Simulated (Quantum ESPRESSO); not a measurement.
Runs of Quantum ESPRESSO 7.5 on Cu3N. The structure is cubic, space group Pm-3m (No. 221). Conventional cell: a = 3.807 Å, b = 3.807 Å, c = 3.807 Å, α = 90.00°, β = 90.00°, γ = 90.00°. Cu (site symmetry 4/mmm) has 2 N at 1.90 Å as nearest neighbours. N (site symmetry m-3m) is surrounded by 6 Cu at 1.90 Å. 

```csv
level,share of exact exchange,q mesh for exact exchange,cutoff for exact exchange,symmetry,SCF threshold,gap on the mesh (eV)
r2SCAN-X,0.05,2 × 2 × 2,2394.6 eV,off,1e-07 Ry,(a)
r2SCAN-X,0.35,2 × 2 × 2,2394.6 eV,off,1e-07 Ry,2.62
r2SCAN-X,0.15,2 × 2 × 2,2394.6 eV,off,1e-07 Ry,1.18
r2SCAN-X,0.1,2 × 2 × 2,2394.6 eV,off,1e-07 Ry,0.83
```

Alike in all rows: task single point; potentials or basis SG15 PBE 1.2; no spin polarisation; cell as given; k mesh 2 × 2 × 2; cutoff (eV) 1197; smearing fermi-dirac 0.05 eV; the mesh is coarse, so values aren't converged.

Task: Estimate the missing entries.

Result: (a) 0.49.

Caveats: all runs use coarse meshes; the mesh is coarse for exact exchange, which widens gaps.

A k mesh can miss the band edges.

Cost: 4 timed runs behind this (r2SCAN-X single point; inputs of 4 atoms) needed 6 to 8 min of wall time each, on 2 MPI ranks of Arm Neoverse V1. Launch command: `OMP_NUM_THREADS=1 mpirun -n 2 pw.x -in pw.in > pw.out`. The hosts were shared with other jobs, which can slow a run.
